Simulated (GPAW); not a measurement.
Crystal: GaAs.

```xyz
2
Lattice="3.9079 0.0000 0.0000 -2.7795 2.7469 0.0000 -0.3633 -1.4560 3.6082" Properties=species:S:1:pos:R:3 pbc="T T T"
As    1.0747    2.6162    0.0000
Ga    1.8875   -0.4476    1.8041
```

Measurements of this composition are mostly on another form, of space group No. 216.

The cell isn't the ideal one: the cell as VASP's run set it.

```yaml
Program: GPAW 26.7.0
Task: relaxation of cell and atoms
Functional: PBEsol
Dispersion: D3(BJ)
Potentials_or_basis: PAW data sets generated in the run's folder for this functional
Cutoff: 600 eV
Basis: pw
k_mesh: 10 × 10 × 10
Occupations: fermi-dirac, width 0.1 eV
Spin: no spin polarisation
```

At the start: pressure -6.5 GPa; volume 19.37 Å³/atom.

Problem. How do energy, volume and symmetry change on relaxing?

Solution. Over 20 steps the energy falls by 46.2 meV/atom and the volume is 17.65 Å³/atom (-8.9 %); space group I-4m2 (No. 119, to 0.05 Å).

The path:
| step | energy change (eV) | largest force (eV/Å) | pressure (GPa) | volume (Å³) |
| --- | --- | --- | --- | --- |
| 1 | 0.0000 | 0.0112 | -6.54 | 38.73 |
| 2 | -0.0250 | 0.0093 | -5.56 | 38.08 |
| 3 | -0.0774 | 0.0001 | 1.04 | 34.94 |
| 4 | -0.0784 | 0.0032 | -0.10 | 35.37 |
| 5 | -0.0786 | 0.0047 | -0.03 | 35.34 |
| 6 | -0.0799 | 0.0261 | 0.44 | 35.13 |
| 7 | -0.0817 | 0.0485 | 0.60 | 35.06 |
| 8 | -0.0835 | 0.0674 | 0.39 | 35.12 |
| 9 | -0.0837 | 0.0587 | 0.06 | 35.25 |
| 10 | -0.0840 | 0.0533 | -0.20 | 35.35 |
| 11 | -0.0843 | 0.0456 | -0.28 | 35.37 |
| 12 | -0.0848 | 0.0364 | -0.19 | 35.33 |
| 13 | -0.0850 | 0.0325 | -0.03 | 35.27 |
| 14 | -0.0853 | 0.0306 | 0.13 | 35.21 |
| 15 | -0.0858 | 0.0285 | 0.37 | 35.12 |
| 16 | -0.0868 | 0.0246 | 0.72 | 35.00 |
| 17 | -0.0887 | 0.0157 | 1.08 | 34.89 |
| 18 | -0.0909 | 0.0028 | 1.08 | 34.91 |
| 19 | -0.0920 | 0.0021 | 0.58 | 35.10 |
| 20 | -0.0923 | 0.0012 | 0.07 | 35.30 |

Final structure:
```
CELL_PARAMETERS angstrom
3.81384 -0.05209 -0.10852
-2.74925 2.64382 0.10852
-0.43532 -1.33570 3.54772
ATOMIC_POSITIONS crystal
As 0.90105 0.90105 0.00000
Ga 0.65343 0.15343 0.50000
```

Caveat: the real-space grid changes only in steps as the cell moves; pairwise dispersion overbinds metals, which lowers pressure and volume.

Time and hardware: the PBEsol+D3(BJ) cell relaxation behind this (2 atoms in its input) took 23 min (wall time) on one thread of Arm Neoverse N1. The host was shared, so the time is rough.
